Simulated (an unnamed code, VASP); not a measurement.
# Ba2TiO4 in VASP and in the unnamed code

File INCAR:

```
PREC = Accurate
ENCUT = 520
EDIFF = 1E-7
ISMEAR = -1
SIGMA = 0.05
LREAL = F
LASPH = T
NELM = 60
ALGO = Normal
ISIF = 2
LWAVE = F
LCHARG = F
GGA = PE
NBANDS = 37
```

KPOINTS

```
regular mesh
0
Gamma
  7 7 3
```

The input POSCAR:

```
Ba2TiO4
1.0
    3.9820530000      0.0000000000      0.0000000000
    0.0000000000      3.9820530000      0.0000000000
    0.0000000000      0.0000000000      8.7881510000
Ba Ti O
2 1 4
Direct
    0.0000000000      0.0000000000      0.2744290000
    0.0000000000      0.0000000000      0.7255710000
    0.5000000000      0.5000000000      0.5000000000
    0.5000000000      0.0000000000      0.5000000000
    0.5000000000      0.5000000000      0.2733830000
    0.5000000000      0.5000000000      0.7266170000
    0.0000000000      0.5000000000      0.5000000000
```

Contents of input.yaml:

```yaml
crystal:
  lattice:
    - [3.982053, 0.0, 0.0]
    - [0.0, 3.982053, 0.0]
    - [0.0, 0.0, 8.788151]
  atoms:
    - { symbol: Ba, position: [0.0, 0.0, 0.274429] }
    - { symbol: Ba, position: [0.0, 0.0, 0.725571] }
    - { symbol: Ti, position: [0.5, 0.5, 0.5] }
    - { symbol: O, position: [0.5, 0.0, 0.5] }
    - { symbol: O, position: [0.5, 0.5, 0.273383] }
    - { symbol: O, position: [0.5, 0.5, 0.726617] }
    - { symbol: O, position: [0.0, 0.5, 0.5] }
hamiltonian:
  xc: pbe
  pseudopotentials: { kind: paw }
kpoints:
  mp_grid: { grid: [7, 7, 3] }
scf:
  occupations: { method: fermi_dirac, width: 0.05 }
output:
  forces: true
  stress: true
  eigenvalues: true
```

The cell comes from a database or a generator and needn't be the stable form of this composition.

Alike in both runs: task single point; functional PBE; k mesh 7 × 7 × 3; occupations fermi-dirac, width 0.05 eV; no spin polarisation.

```csv
,VASP,unnamed code
version,VASP 6.6.1,unnamed code
potentials or method,"VASP PAW PBE potentials, release 64 (Ba_sv, Ti_sv, O)",unnamed-code PAW
plane-wave cutoff (eV),520,420
valence electrons in the cell,56,56
```

```csv
,VASP,unnamed code,unnamed code less VASP
gap on the k mesh at the Fermi level (eV),1.92,1.94,+0.018
least direct gap on the mesh (eV),1.97,2.01,+0.041
pressure (GPa),-0.1,-1.3,-1.22
largest component of the traceless stress (GPa),0.13,0.47,+0.336
rms of the force components (eV/Å),0.028,0.078,+0.0497
```

Atom by atom the forces differ by 0.052 eV/Å (rms over components).

Caveats: spin-orbit coupling is left out, which moves the levels of the heavy elements; an odd mesh through Γ misses points on the zone boundary, where band edges often lie (VASP); odd divisions of the mesh miss points on the zone boundary, where band edges often lie, so the gap on the mesh can be too wide (unnamed code); the pressure holds a Pulay correction of +0.3 GPa for the finite cutoff (unnamed code). Expect the measured gap to be larger: semilocal functionals such as PBE lack the derivative discontinuity.

How long it took:

|  | VASP | unnamed code |
| --- | --- | --- |
| wall time | not given | 1.2 s |
| run on | 1 core | 4 threads |
| processor | Intel Xeon Platinum 8259CL (Skylake/Cascade Lake) | Intel Xeon Platinum 8488C (Sapphire Rapids) |
| launch command | `mpirun -np 1 vasp_std > vasp.out` | `dft run input.yaml --threads 4 --pin off --max-ram 10240MiB --backend cpu --events-out ev --progress --plain --runs-dir out` |

Each run was timed once on a host shared with other jobs, which can slow it. A time includes anything else that the run computed. The unnamed code was a development build. These times show the scale of the cost.
